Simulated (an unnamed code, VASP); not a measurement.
One calculation of SnS, two programs

```
Sn S
1.0
     0.00000    2.86988    2.86988
     2.86988    0.00000    2.86988
     2.86988    2.86988    0.00000
Sn S
1 1
Direct
  0.50000 0.50000 0.50000
  0.00000 0.00000 0.00000
```

Alike in both runs: functional PBEsol; k mesh 8 × 8 × 8; occupations gaussian, width 0.02 eV; no spin polarisation.

The unnamed code relaxed the structure, and its values are those at the end. VASP's run is a single point on that final structure, the one shown.

|  | VASP | unnamed code |
| --- | --- | --- |
| version | VASP 6.6.1 | unnamed code |
| potentials or method | VASP PAW PBE potentials, release 64 (Sn_d, S) | scalar-relativistic, plane waves, PAW |
| plane-wave cutoff (eV) | 520 | 420 |
| valence electrons in the cell | 20 | 20 |

|  | VASP | unnamed code | unnamed code less VASP |
| --- | --- | --- | --- |
| gap on the k mesh at the Fermi level (eV) | 0.70 | 0.70 | 0.000 |
| least direct gap on the mesh (eV) | 0.84 | 0.84 | -0.001 |
| pressure (GPa) | 0.0 | 0.0 | 0.00 |

Caveats: the PAW data sets were made with another functional, which shifts forces and pressure a little (VASP); spin-orbit coupling is left out, which moves the levels of the heavy elements. A k mesh can miss the band edges.

How long it took:

|  | unnamed code | VASP |
| --- | --- | --- |
| wall time | 5.9 s | not given |
| run on | 1 thread | 1 core |
| processor | Arm Neoverse V1 | Intel Xeon Platinum 8488C (Sapphire Rapids) |
| launch command | `dft run input.yaml --threads 1 --pin off --max-ram 2560MiB --backend cpu --events-out ev --progress --plain --runs-dir out` | `mpirun -np 1 vasp_std > vasp.out` |

Each time is that of a single run on a host shared with other jobs, which can slow it. The unnamed code's time covers its whole relaxation, of 4 steps. The unnamed code was a development build.
